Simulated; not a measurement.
**GaAs: an energy map of one atom**

This session takes GaAs and sets out to map the energy of atom 1 (Ga) over a plane.

Method: DFT r2SCAN, scalar-relativistic, plane waves, PAW.

**1. The system as given**

It takes space group F-43m (No. 216, cubic). The conventional cell has a = 5.654 Å, b = 5.654 Å, c = 5.654 Å, α = 90.00°, β = 90.00°, γ = 90.00°. Ga (site symmetry -43m) has 4 As at 2.45 Å in its first shell of neighbours. Around As (site symmetry -43m) lie 4 Ga at 2.45 Å.

As a file:

```
CELL_PARAMETERS angstrom
0.00000 2.82685 2.82685
2.82685 0.00000 2.82685
2.82685 2.82685 0.00000
ATOMIC_POSITIONS crystal
Ga 0.00000 0.00000 0.00000
As 0.75000 0.75000 0.75000
```

No relaxation comes first: the listed cell is the starting point.

**2. Zero of energy**

The reference gives a free energy of -8655.7539 eV, pressure 0.50 GPa, largest force 0.000 eV/Å and gap on the mesh 1.02 eV. It was computed beforehand with the settings of the runs below.

**3. Setting up an energy map of one atom**

Atom 1 (Ga) is moved by p along (1.000, 0.000, 0.000) and q along (0.000, 1.000, 0.000) (Å), all else fixed; its images in the other cells move with it. Points alike by symmetry are run once.

**4. p = -0.200, q = -0.200**

input.yaml reads:

```yaml
crystal:
  lattice:
    - [0.0, 2.82685, 2.82685]
    - [2.82685, 0.0, 2.82685]
    - [2.82685, 2.82685, 0.0]
  atoms:
    - { symbol: Ga, position: [0.0, 0.0, -0.0707501282] }
    - { symbol: As, position: [0.75, 0.75, 0.75] }
basis:
  ecutwfc: 500
kpoints:
  mp_grid: { grid: [8, 8, 8] }
hamiltonian:
  xc: r2scan
scf:
  occupations: { method: gaussian, width: 0.05 }
output:
  forces: true
  stress: true
  eigenvalues: true
```

The run is started by

```console
> dft run input.yaml --threads 1 --pin off --max-ram 2560MiB --backend cpu --events-out ev --progress --plain --runs-dir out
```

Output, cut to the lines that bear on the results:

```text
Warning: RAYON_NUM_THREADS=1 ignored (pool sized by the plan → 1); use --threads N
[...]
Pseudopotentials: kind: paw
Pseudopotential: Ga, paw, valence charge 13, recommended cutoff 500 eV (meta_gga), Ga.paw
Pseudopotential: As, paw, valence charge 15, recommended cutoff 500 eV (meta_gga), As.paw
Functional definition: r2SCAN
[...]
Crystal: 2 atoms, lattice volume = 45.179 Å³
Basis set: ecut = 500 eV, 1139 PW (Γ), exchange–correlation on 120×120×120 points (64 copies of the dense FFT grid, shifted against one another)
Bands: 18, of which v1, the nominal top of the filled ones, is band 14 counted from 1 (13 counted from 0)
Symmetry: 2 space group operations
Space group: Cm (ITA 8), of the structure as read, at distance tolerance 3.6e-5 Å
k-points: 150 of 512 (time reversal used)
[...]
SCF iter   1: F=—  HF=-8655.358662 eV  |F-HF|=—  |Δ(HF+E_count)|=         —  Δρ=8.08e-3  dr2=1.10e-2  dr2_τ=4.92e-3  ethr=1.77e-3  ⟨swp⟩=5.8  Hψ=13302  notcnv=0
[...]
SCF iter   7: F=-8655.368004 eV  HF=-8655.368004 eV  |F-HF|=5.24e-9  |Δ(HF+E_count)|=   2.89e-8  Δρ=3.85e-6  dr2=9.63e-9  dr2_τ=5.25e-11  ethr=3.57e-10  ⟨swp⟩=5.0  Hψ=10877  notcnv=0
[...]
SCF converged after 7 iterations
Free energy (F): -8655.368004 eV
[...]
E sigma→0 (E₀):  -8655.368004 eV
Entropy (-TS):   -0.000001 eV (-0.000 meV/atom)
Fermi energy:    8.682924 eV
[...]
--- Forces (eV/Å), atoms counted from 1 ---
  atom   1  Ga     1.95955429     1.95955429     1.10676035
  atom   2  As    -1.95955625    -1.95955625    -1.10676789
[...]
--- Stress (GPa, compression-positive) ---
        2.366427       2.982581       5.520190
        2.982581       2.366427       5.520190
        5.520190       5.520190       4.068822
  P = ⅓ Tr σ = 2.9339 GPa (29.339 kbar)
--- Band table (eV; the first three rows and the last of 150) ---
  k-point 0: bands = ["-27.8924", "-27.8763", "-27.8482", "-27.8282", "-27.8269", "-7.5569", "-7.4442", "-7.4360", "-7.3613", "-7.3602", "-5.2684", "6.9897", "8.0102", "8.5744", "8.9447", "11.7316", "11.8144", "12.7620"]
[...]
```

Wall time 40 s (1 thread of Intel Xeon at 2.50GHz (Skylake/Cascade Lake), shared host); peak memory 0.59 GiB.

**5. p = -0.200, q = 0.000**

Changes to input.yaml since step 4:

```diff
@@ -6,3 +6,3 @@
   atoms:
-    - { symbol: Ga, position: [0.0, 0.0, -0.0707501282] }
+    - { symbol: Ga, position: [0.0353750641, -0.0353750641, -0.0353750641] }
     - { symbol: As, position: [0.75, 0.75, 0.75] }
```

The run is started by

```console
> dft run input.yaml --threads 1 --pin off --max-ram 2560MiB --backend cpu --events-out ev --progress --plain --runs-dir out
```

Output, cut to the lines that bear on the results:

```text
Warning: RAYON_NUM_THREADS=1 ignored (pool sized by the plan → 1); use --threads N
[...]
[... 4 set-up lines as earlier in the session ...]
[...]
Crystal: 2 atoms, lattice volume = 45.179 Å³
Basis set: ecut = 500 eV, 1139 PW (Γ), exchange–correlation on 120×120×120 points (64 copies of the dense FFT grid, shifted against one another)
Bands: 18, of which v1, the nominal top of the filled ones, is band 14 counted from 1 (13 counted from 0)
Symmetry: 4 space group operations
Space group: Imm2 (ITA 44), of the structure as read, at distance tolerance 3.6e-5 Å
k-points: 95 of 512 (time reversal used)
[...]
SCF iter   1: F=—  HF=-8655.557584 eV  |F-HF|=—  |Δ(HF+E_count)|=         —  Δρ=8.04e-3  dr2=1.08e-2  dr2_τ=4.64e-3  ethr=1.77e-3  ⟨swp⟩=5.8  Hψ=8415  notcnv=0
[...]
SCF iter   7: F=-8655.567007 eV  HF=-8655.567007 eV  |F-HF|=6.31e-9  |Δ(HF+E_count)|=   2.84e-8  Δρ=3.93e-6  dr2=1.04e-8  dr2_τ=4.74e-11  ethr=3.57e-10  ⟨swp⟩=4.9  Hψ=6487  notcnv=0
[...]
SCF converged after 7 iterations
Free energy (F): -8655.567007 eV
[...]
E sigma→0 (E₀):  -8655.567007 eV
Fermi energy:    8.697618 eV
[...]
--- Forces (eV/Å), atoms counted from 1 ---
  atom   1  Ga     1.83885156     0.00000000    -0.00000000
  atom   2  As    -1.83885470    -0.00000000    -0.00000000
[...]
--- Stress (GPa, compression-positive) ---
        0.707845       0.000000      -0.000000
        0.000000       2.142413       5.118993
       -0.000000       5.118993       2.142413
  P = ⅓ Tr σ = 1.6642 GPa (16.642 kbar)
--- Band table (eV; the first three rows and the last of 95) ---
  k-point 0: bands = ["-27.8712", "-27.8685", "-27.8405", "-27.8345", "-27.8274", "-7.4121", "-7.3955", "-7.3513", "-7.2850", "-7.2819", "-5.2678", "7.2361", "8.0199", "8.4422", "8.9530", "11.7105", "11.9105", "12.5042"]
[...]
```

It took 28 s on 1 thread of Intel Xeon at 2.50GHz (Skylake/Cascade Lake), shared host; peak memory 0.54 GiB.

**6. Point p = -0.200, q = -0.100**

Changes to input.yaml since step 5:

```diff
@@ -6,3 +6,3 @@
   atoms:
-    - { symbol: Ga, position: [0.0353750641, -0.0353750641, -0.0353750641] }
+    - { symbol: Ga, position: [0.0176875321, -0.0176875321, -0.0530625962] }
     - { symbol: As, position: [0.75, 0.75, 0.75] }
@@ -20 +20,5 @@
   eigenvalues: true
+  write_density: true
+  write_potential: true
+  elf: true
+  volumetric_format: npy
```

The run is started by

```console
> dft run input.yaml --threads 1 --pin off --max-ram 2560MiB --backend cpu --events-out ev --progress --plain --runs-dir out
```

Output:

```text
Warning: RAYON_NUM_THREADS=1 ignored (pool sized by the plan → 1); use --threads N
Engine: dft, x86_64-unknown-linux-gnu
[... 4 set-up lines as earlier in the session ...]
  parameter k0 = 0.174
  parameter k1 = 0.065
  parameter a1 = 4.9479
  exchange = r2scan_x(k0 = k0, k1 = k1, a1 = a1)
  correlation = r2scan_c
Crystal: 2 atoms, lattice volume = 45.179 Å³
Basis set: ecut = 500 eV, 1139 PW (Γ), exchange–correlation on 120×120×120 points (64 copies of the dense FFT grid, shifted against one another)
Bands: 18, of which v1, the nominal top of the filled ones, is band 14 counted from 1 (13 counted from 0)
Symmetry: 1 space group operations
Space group: P1 (ITA 1), of the structure as read, at distance tolerance 3.6e-5 Å
k-points: 260 of 512 (time reversal used)
Non-local potential: Ga, projectors of the file, l = 0: 2, l = 1: 2, l = 2: 3, l = 3: 1
Non-local potential: As, projectors of the file, l = 0: 2, l = 1: 2, l = 2: 3, l = 3: 1
PAW form: soft (Blöchl's): semilocal exchange-correlation on the pseudo side does not see the compensation charge
PAW frozen core: Ga, regenerated for the run's functional (the file was generated under x = pbe(κ = 0.804, μ = 0.2195149727645171), c = pbe(β = 0.06672455060314922))
PAW frozen core: As, regenerated for the run's functional (the file was generated under x = pbe(κ = 0.804, μ = 0.2195149727645171), c = pbe(β = 0.06672455060314922))
PAW one-centre angular grid: Ga, 590 points (default); XC on 160 Gauss nodes
PAW one-centre angular grid: As, 590 points (default); XC on 160 Gauss nodes
Initial density: superposition of atomic densities (neutral atoms: chi_scale 0, normalization atom), corrected by the library's trained network
Initial wavefunctions: pseudopotential atomic-orbital guess
Functional: x = r2scan, c = r2scan; τ floored in thin density (d = 2e-4 eV/Å³)
SCF iter   1: F=—  HF=-8655.507310 eV  |F-HF|=—  |Δ(HF+E_count)|=         —  Δρ=8.06e-3  dr2=1.09e-2  dr2_τ=4.71e-3  ethr=1.77e-3  ⟨swp⟩=5.7  Hψ=22951  notcnv=0
preconditioner: auto → none  [insulator: Δε(μ)=0.384 eV  Ē_g=16.382 eV  σ=0.050 eV  W_gap=1.00  n_scr=14 (ndim 8)  ℏωp=23.4 eV  f_vac=0.081  D(μ)=0.00/eV (n_scr^D=0)  ε∞_Penn≈3.0]
SCF iter   2: F=—  HF=-8655.516903 eV  |F-HF|=—  |Δ(HF+E_count)|=   9.59e-3  Δρ=1.70e-3  dr2=1.43e-3  dr2_τ=3.78e-5  ethr=3.88e-5  ⟨swp⟩=2.0  Hψ=11440  notcnv=0
SCF iter   3: F=—  HF=-8655.516508 eV  |F-HF|=—  |Δ(HF+E_count)|=   3.95e-4  Δρ=1.54e-3  dr2=3.87e-4  dr2_τ=3.79e-6  ethr=5.11e-6  ⟨swp⟩=2.0  Hψ=7153  notcnv=0
SCF iter   4: F=—  HF=-8655.516692 eV  |F-HF|=—  |Δ(HF+E_count)|=   1.84e-4  Δρ=3.19e-4  dr2=2.92e-5  dr2_τ=5.44e-7  ethr=1.38e-6  ⟨swp⟩=2.9  Hψ=8892  notcnv=0
SCF iter   5: F=—  HF=-8655.516683 eV  |F-HF|=—  |Δ(HF+E_count)|=   8.87e-6  Δρ=5.24e-5  dr2=1.37e-6  dr2_τ=1.15e-8  ethr=1.04e-7  ⟨swp⟩=2.0  Hψ=8320  notcnv=0
SCF iter   6: F=—  HF=-8655.516683 eV  |F-HF|=—  |Δ(HF+E_count)|=   4.16e-7  Δρ=1.65e-5  dr2=1.82e-7  dr2_τ=3.01e-9  ethr=4.88e-9  ⟨swp⟩=2.0  Hψ=8320  notcnv=0
SCF iter   7: F=-8655.516683 eV  HF=-8655.516683 eV  |F-HF|=6.59e-9  |Δ(HF+E_count)|=   3.14e-8  Δρ=3.96e-6  dr2=1.06e-8  dr2_τ=4.79e-11  ethr=3.57e-10  ⟨swp⟩=8.8  Hψ=29448  notcnv=0
SCF 1 converged in 7 iterations: F = -8655.516683 eV  dr2 = 1.06e-8
SCF converged after 7 iterations
Free energy (F): -8655.516683 eV
Harris-Foulkes:  -8655.516683 eV  (|F-HF|=6.59e-9)
Internal energy: -8655.516683 eV  (E = F + TS)
E sigma→0 (E₀):  -8655.516683 eV
Fermi energy:    8.704449 eV
--- Per-component energies (eV) ---
  E_band       = -332.272241
  E_kinetic    = 218.898206
  E_local      = -3930.618639  (includes V_loc(G=0)·N_el)
  E_nonlocal   = -243.051837
  E_hartree    = 1982.106394
  E_xc         = -136.792655
  E_vxc        = -144.167903  (∫ρ·V_xc dr)
  E_paw        = -3851.703713  (= ΣΔE_a)
  E_vpaw       = -205.073612  (= ΣTr[D̂ρ^β])
  E_aug_tail   = -0.000042  (compensation charges beyond the density's cutoff)
  E_vtau       = 7.528825  (kinetic-family band-sum trace: ∫τ·v_τ [+ j·A + Jᵃ·Aᵃ] dr)
  E_ewald      = -2692.243920
  E_core_change = -2.110478  (= ΣΔE_core)
  E_smearing   = -0.000000  (= −TS)
  E_closure    = -0.000000  (closes the sum)
  Σ components = -8655.516683   (vs F -8655.516683, Δ=0.00e0)
--- Forces (eV/Å), atoms counted from 1 ---
  atom   1  Ga     1.86899005     1.00262920     0.54780845
  atom   2  As    -1.86899187    -1.00263105    -0.54781176
  max |Σ_I F_I| component: 3.30e-6 eV/Å
--- Stress (GPa, compression-positive) ---
        1.126351       1.505896       2.732684
        1.505896       2.198647       5.221881
        2.732684       5.221881       2.627963
  P = ⅓ Tr σ = 1.9843 GPa (19.843 kbar)
--- Band table (eV; the first three rows and the last of 260) ---
  k-point 0: bands = ["-27.8784", "-27.8685", "-27.8436", "-27.8315", "-27.8274", "-7.4570", "-7.3992", "-7.3737", "-7.3045", "-7.3020", "-5.2680", "7.1726", "8.0041", "8.4911", "8.9509", "11.7102", "11.8827", "12.5770"]
  k-point 1: bands = ["-27.8784", "-27.8685", "-27.8435", "-27.8314", "-27.8272", "-7.4628", "-7.3992", "-7.3756", "-7.3042", "-7.3020", "-5.0893", "6.4276", "7.0524", "7.8549", "9.6892", "12.0493", "12.5322", "12.9032"]
  k-point 2: bands = ["-27.8782", "-27.8685", "-27.8433", "-27.8312", "-27.8269", "-7.4816", "-7.3974", "-7.3757", "-7.3029", "-7.3011", "-4.5983", "4.2245", "6.6689", "7.4853", "9.3900", "12.2985", "13.2842", "14.4903"]
  k-point 259: bands = ["-27.8784", "-27.8671", "-27.8425", "-27.8313", "-27.8275", "-7.5104", "-7.3581", "-7.3485", "-7.3039", "-7.3013", "-3.2666", "0.4886", "6.4879", "7.1582", "9.7024", "12.6271", "13.7083", "16.4195"]
```

Run time: 91 s. Hardware: 1 thread of Intel Xeon at 2.50GHz (Skylake/Cascade Lake), shared host; peak memory 0.68 GiB.

Density in a lattice plane of the grid's cell (edges 4.00 and 4.00 Å, at 0.750 of the third edge), which holds As.

Values in e/Å³, 12 rows by 12 columns:
```
 0.46  0.50  0.52  0.41  0.38  0.48  0.75  2.16  3.90  2.44  0.91  0.54
 0.46  0.35  0.32  0.30  0.31  0.43  0.77  3.94 14.17 15.83  4.67  0.92
 0.55  0.31  0.20  0.17  0.19  0.29  0.53  2.44 15.82 33.91 15.83  2.45
 0.66  0.30  0.16  0.11  0.11  0.16  0.29  0.78  4.60 15.81 14.15  3.90
 0.64  0.29  0.14  0.07  0.06  0.08  0.14  0.30  0.77  2.43  3.93  2.16
 0.49  0.26  0.13  0.06  0.04  0.04  0.06  0.13  0.27  0.49  0.73  0.72
 0.36  0.23  0.12  0.06  0.03  0.03  0.03  0.06  0.13  0.24  0.37  0.42
 0.28  0.21  0.13  0.07  0.04  0.03  0.03  0.05  0.08  0.14  0.22  0.29
 0.28  0.23  0.16  0.10  0.07  0.06  0.06  0.06  0.08  0.12  0.18  0.25
 0.41  0.38  0.26  0.17  0.13  0.12  0.12  0.13  0.14  0.15  0.21  0.31
 0.55  0.64  0.46  0.28  0.23  0.24  0.27  0.29  0.28  0.27  0.28  0.36
 0.52  0.72  0.64  0.41  0.34  0.39  0.50  0.64  0.65  0.52  0.43  0.41
```
Columns run along the first of these edges and rows up along the second, over one cell in 12 and 12 even steps from the bottom left corner. Atoms in the plane (fractional): As at (0.75, 0.75).

ELF in the same plane.

Ten even steps from ' ' (0.02) to '@' (0.78):
```
==------------==**%%@@@@%%%%########%%%%@@@@%%**
**==----------==**%%@@@@@@##**++==++**##%%@@@@%%
%%**==--------==++%%@@@@@@##++--::::::==**%%@@@@
@@%%**==--------++##%%@@@@%%++--::....::--**%%@@
%%%%##**==------==**%%%%%%%%**==::::--::::==**%%
%%%%%%**++----::--++**##%%%%##**--::....::--++##
######**++--::::::--==**########**==::::::--++##
######**++--::......::==++##########**++++++**##
%%####**++--....    ..::--++**##%%%%%%%%####%%%%
%%%%##**++--..          ..--++**##%%%%@@@@@@@@%%
@@@@%%**++--..            ..::==**%%%%@@@@@@@@@@
@@@@%%**==--..              ..::==**##%%@@@@@@@@
%%%%##**==::..                ..::--++**##%%%%%%
****++++==::....                ..::--==++++****
----====----::....................::::----------
::::::::------------------------------------::::
::::::::::----==++++++************++++==----::::
--::::::::----++**####################**++==----
----::::::----++##%%%%%%%%######%%%%%%%%##++==--
------::------==**%%@@@@%%%%######%%%%@@@@%%**==
```
Columns run along the first of these edges and rows up along the second, over one cell in 24 and 20 even steps from the bottom left corner. Atoms in the plane (fractional): As at (0.75, 0.75).

Both are smooth fields of the valence electrons: close to the nuclei they are not physical.

Maxima of ELF outside the ion cores: 0.81 on the As–Ga line, 1.1 Å from As.

**7. p = -0.100, q = 0.000**

input.yaml reads:

```yaml
crystal:
  lattice:
    - [0.0, 2.82685, 2.82685]
    - [2.82685, 0.0, 2.82685]
    - [2.82685, 2.82685, 0.0]
  atoms:
    - { symbol: Ga, position: [0.0176875321, -0.0176875321, -0.0176875321] }
    - { symbol: As, position: [0.75, 0.75, 0.75] }
basis:
  ecutwfc: 500
kpoints:
  mp_grid: { grid: [8, 8, 8] }
hamiltonian:
  xc: r2scan
scf:
  occupations: { method: gaussian, width: 0.05 }
output:
  forces: true
  stress: true
  eigenvalues: true
```

The run is started by

```console
> dft run input.yaml --threads 1 --pin off --max-ram 2560MiB --backend cpu --events-out ev --progress --plain --runs-dir out
```

Output, cut to the lines that bear on the results:

```text
[...]
SCF converged after 7 iterations
Free energy (F): -8655.706638 eV
[...]
E sigma→0 (E₀):  -8655.706638 eV
Fermi energy:    8.589298 eV
[...]
--- Forces (eV/Å), atoms counted from 1 ---
  atom   1  Ga     0.94235897     0.00000000     0.00000000
  atom   2  As    -0.94236033    -0.00000000    -0.00000000
[...]
--- Stress (GPa, compression-positive) ---
        0.550123       0.000000      -0.000000
       -0.000000       0.913498       2.541588
       -0.000000       2.541588       0.913498
  P = ⅓ Tr σ = 0.7924 GPa (7.924 kbar)
--- Band table (eV; the first three rows and the last of 95) ---
  k-point 0: bands = ["-27.8599", "-27.8562", "-27.8417", "-27.8382", "-27.8334", "-7.3243", "-7.3231", "-7.3023", "-7.2244", "-7.2235", "-5.2696", "7.6023", "7.9591", "8.2252", "8.9534", "11.8085", "11.9677", "12.2259"]
[...]
```

It took 28 s on 1 thread of Intel Xeon at 2.50GHz (Skylake/Cascade Lake), shared host; peak memory 0.54 GiB.

**8. At p = -0.100, q = -0.100**

Changes to input.yaml since step 7:

```diff
@@ -6,3 +6,3 @@
   atoms:
-    - { symbol: Ga, position: [0.0176875321, -0.0176875321, -0.0176875321] }
+    - { symbol: Ga, position: [0.0, 0.0, -0.0353750641] }
     - { symbol: As, position: [0.75, 0.75, 0.75] }
```

The run is started by

```console
> dft run input.yaml --threads 1 --pin off --max-ram 2560MiB --backend cpu --events-out ev --progress --plain --runs-dir out
```

Output, cut to the lines that bear on the results:

```text
[...]
SCF converged after 7 iterations
Free energy (F): -8655.658574 eV
[...]
E sigma→0 (E₀):  -8655.658574 eV
Fermi energy:    8.642862 eV
[...]
--- Forces (eV/Å), atoms counted from 1 ---
  atom   1  Ga     0.95742065     0.95742065     0.27129846
  atom   2  As    -0.95742245    -0.95742245    -0.27130042
[...]
--- Stress (GPa, compression-positive) ---
        0.966381       0.760246       2.590705
        0.760246       0.966381       2.590705
        2.590705       2.590705       1.346276
  P = ⅓ Tr σ = 1.0930 GPa (10.930 kbar)
--- Band table (eV; the first three rows and the last of 150) ---
  k-point 0: bands = ["-27.8665", "-27.8583", "-27.8430", "-27.8343", "-27.8322", "-7.3655", "-7.3309", "-7.3245", "-7.2445", "-7.2438", "-5.2692", "7.4682", "7.9567", "8.3331", "8.9527", "11.7610", "11.9423", "12.3392"]
[...]
```

Wall time 43 s (1 thread of Intel Xeon at 2.50GHz (Skylake/Cascade Lake), shared host); peak memory 0.59 GiB.

**9. The scan collected**

Energy above the undisturbed cell in eV/cell; points alike by symmetry are filled in, and a dash was not computed:

| p \ q | -0.200 | -0.100 | 0.000 | 0.100 | 0.200 |
| --- | --- | --- | --- | --- | --- |
| -0.200 | 0.386 | 0.237 | 0.187 | 0.237 | 0.386 |
| -0.100 | 0.237 | 0.095 | 0.047 | 0.095 | 0.237 |
| 0.000 | 0.187 | 0.047 | 0.000 | 0.047 | 0.187 |
| 0.100 | 0.237 | 0.095 | 0.047 | 0.095 | 0.237 |
| 0.200 | 0.386 | 0.237 | 0.187 | 0.237 | 0.386 |

Pressure in GPa:

```
 p \ q  -0.200  -0.100  0.000  0.100  0.200
-0.200     2.9     2.0    1.7    2.0    2.9
-0.100     2.0     1.1    0.8    1.1    2.0
 0.000     1.7     0.8    0.5    0.8    1.7
 0.100     2.0     1.1    0.8    1.1    2.0
 0.200     2.9     2.0    1.7    2.0    2.9
```

Gap on the mesh in eV:

```
 p \ q  -0.200  -0.100  0.000  0.100  0.200
-0.200    0.22    0.43   0.51   0.43   0.22
-0.100    0.43    0.62   0.73   0.62   0.43
 0.000    0.51    0.73   1.02   0.73   0.51
 0.100    0.43    0.62   0.73   0.62   0.43
 0.200    0.22    0.43   0.51   0.43   0.22
```

**10. Results**

| quantity | value |
| --- | --- |
| highest point | 0.386 eV/cell at (p, q) = (-0.200, -0.200) |
| lowest point away from the origin | 0.047 eV/cell at (-0.100, 0.000) |

What this shows: No computed point lies below the origin. Read as harmonic, the points at ±0.100 Å give force constants of 9.46 eV/Å² along p and 9.46 eV/Å² along q, so the site is nearly isotropic in this plane. The gap on the mesh runs from 0.22 to 1.02 eV over the map.

The gaps are Kohn-Sham values of a semilocal functional, not quasiparticle or optical gaps. Such gaps usually fall short of the measured ones.
